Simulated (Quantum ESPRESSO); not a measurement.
# AgPd in Quantum ESPRESSO: convergence with smearing width

The system is AgPd.

```
Ag Pd
1.0
     1.41194    0.81519    4.63436
    -1.41194    0.81519    4.63436
     0.00000   -1.63037    4.63436
Ag Pd
1 1
Direct
  0.00000 0.00000 0.00000
  0.50000 0.50000 0.50000
```

The cell comes from a database or a generator and needn't be the stable form of this composition.

| Quantity | Value |
| --- | --- |
| Program | Quantum ESPRESSO 7.5 |
| Task | single point |
| Functional | PBE |
| Potentials or basis | unnamed-code NC SR PBE |
| Cutoff | 1116 eV |
| Density cutoff | 4463 eV |
| k mesh | 9 × 9 × 9 |
| Occupations | fermi-dirac, width 0.5 eV |
| Spin | no spin polarisation |

These are the settings of the first run; the series varies smearing width, with any setting tied to it.

Hardware: 1 thread of Intel(R) Xeon(R) Platinum 8488C (Sapphire Rapids), with other jobs on the host.

Problem. The values tried are 0.5 eV, 0.3 eV, 0.2 eV, 0.136 eV, 0.1 eV, 0.05 eV, 0.025 eV, 0.01 eV, loosest first. From which on does the pressure stay within 0.1 GPa of the tightest run that finished?

Solution. From 0.136 eV on.

| smearing width | energy less the tightest run, at zero smearing (meV/atom) | pressure (GPa) | SCF cycles | CPU time (s) | peak memory (GiB) |
| --- | --- | --- | --- | --- | --- |
| 0.5 eV | 22.07 | 5.76 | 10 | 150 | 0.16 |
| 0.3 eV | 11.86 | 4.14 | 10 | 150 | 0.16 |
| 0.2 eV | 3.72 | 3.58 | 10 | 140 | 0.16 |
| 0.136 eV | -0.52 | 3.36 | 10 | 140 | 0.16 |
| 0.1 eV | -1.53 | 3.29 | 10 | 150 | 0.16 |
| 0.05 eV | -0.95 | 3.28 | 11 | 160 | 0.16 |
| 0.025 eV | -0.32 | 3.30 | 11 | 180 | 0.16 |
| 0.01 eV | 0.00 | 3.29 | 10 | 200 | 0.16 |

Against the tightest run, the energy stays within 1 meV/atom from 0.05 eV on. Narrower smearing needs a denser k mesh, so at a fixed mesh the narrowest width isn't the most accurate. The tightest run that finished is the yardstick and may itself not be fully converged.
